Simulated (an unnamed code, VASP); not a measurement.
This is a calculation of YN for VASP 6.6.1.

The input INCAR:

```
  PREC = Accurate
  ENCUT = 520
  EDIFF = 1E-7
  ISMEAR = -1
  SIGMA = 0.05
  LREAL = F
  LASPH = T
  NELM = 60
  ALGO = Normal
  ISIF = 2
  LWAVE = F
  LCHARG = F
  GGA = PE
  NBANDS = 15
```

Contents of KPOINTS:

```
Automatic mesh
0
Gamma
  9 9 9
```

POSCAR

```
YN
1.0
    0.0000000000      2.4385000000      2.4385000000
    2.4385000000      0.0000000000      2.4385000000
    2.4385000000      2.4385000000      0.0000000000
Y N
1 1
Direct
    0.0119270000     -0.0177810000      0.0177320000
    0.4902740000      0.5050990000      0.5082670000
```

Potentials or basis: VASP PAW PBE potentials, release 64 (Y_sv, N).

Command:

```bash
$ cat potpaw_PBE.64/Y_sv/POTCAR potpaw_PBE.64/N/POTCAR > POTCAR
$ mpirun -np 1 vasp_std > vasp.out
```

Question: Translate it to the unnamed code. Potentials there: unnamed-code PAW.

Answer: As run (the cutoff follows the program's own potentials):

The input input.yaml:

```yaml
crystal:
  lattice:
    - [0.0, 2.4385, 2.4385]
    - [2.4385, 0.0, 2.4385]
    - [2.4385, 2.4385, 0.0]
  atoms:
    - { symbol: "Y", position: [0.011927, -0.017781, 0.017732] }
    - { symbol: "N", position: [0.490274, 0.505099, 0.508267] }
hamiltonian:
  xc: pbe
  pseudopotentials: { kind: paw }
kpoints:
  mp_grid: { grid: [9, 9, 9] }
scf:
  occupations: { method: fermi_dirac, width: 0.05 }
output:
  forces: true
  stress: true
  eigenvalues: true
```

Potentials or basis: unnamed-code PAW.

Run with:

```console
$ dft run input.yaml --threads 1 --pin off --max-ram 3584MiB --backend cpu --events-out ev --progress --plain --runs-dir out
```

Both were run:

|  | VASP | unnamed code | unnamed code less VASP |
| --- | --- | --- | --- |
| gap on the k mesh at the Fermi level (eV) | 0.34 | 0.34 | +0.003 |
| least direct gap on the mesh (eV) | 0.70 | 0.70 | +0.004 |
| pressure (GPa) | 3.0 | 3.2 | +0.18 |
| largest component of the traceless stress (GPa) | 0.75 | 0.76 | +0.004 |
| rms of the force components (eV/Å) | 0.094 | 0.094 | +0.0007 |

Atom by atom the forces differ by 0.001 eV/Å (rms over components).

Caveats: an odd mesh through Γ misses points on the zone boundary, where band edges often lie (VASP); odd divisions of the mesh miss points on the zone boundary, where band edges often lie, so the gap on the mesh can be too wide (unnamed code).

Run times:

|  | VASP | unnamed code |
| --- | --- | --- |
| wall time | not given | 13 s |
| run on | 1 core | 1 thread |
| processor | AMD EPYC 7R43 (Zen 3) | Intel Xeon at 2.3 GHz |
| launch command | `mpirun -np 1 vasp_std > vasp.out` | `dft run input.yaml --threads 1 --pin off --max-ram 3584MiB --backend cpu --events-out ev --progress --plain --runs-dir out` |

Each time is that of a single run on a host shared with other jobs, which can slow it. A run may also have computed things that aren't shown. The unnamed code was a development build. These times show the scale of the cost.
